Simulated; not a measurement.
**As: the effect of functional**

As:

```
CELL_PARAMETERS angstrom
2.75671 0.00000 0.00000
0.00000 2.75671 0.00000
0.00000 0.00000 2.75671
ATOMIC_POSITIONS crystal
As 0.50000 0.50000 0.50000
```

This isn't the form of As at room conditions, which is rhombohedral.

The cell isn't the ideal one: volume scaled by 1.06.

Alike in all runs:

- Program: an electronic-structure code
- Task: single point
- Potentials or basis: all-electron LAPW, scalar-relativistic
- Basis error allowed: 0.001 eV/atom
- k mesh: 10 × 10 × 10
- Occupations: fermi-dirac, width 0.05 eV
- Spin: no spin polarisation

```tsv
functional	cutoff	pressure (GPa)
LDA	225 eV (chosen from the basis error)	-7.3
PBEsol	224 eV (chosen from the basis error)	-5.9
r2SCAN	224 eV (chosen from the basis error)	?
```

Question: What does the run with functional r2SCAN give?

Answer: Pressure -4.7 GPa.

Wall times: LDA single point, 3 s; PBEsol single point, 3.2 s; r2SCAN single point, 4.9 s. They ran on one thread of AMD EPYC 7R43 (Zen 3). This isn't a like-for-like benchmark. The hosts were shared with other jobs. The program was a development build.
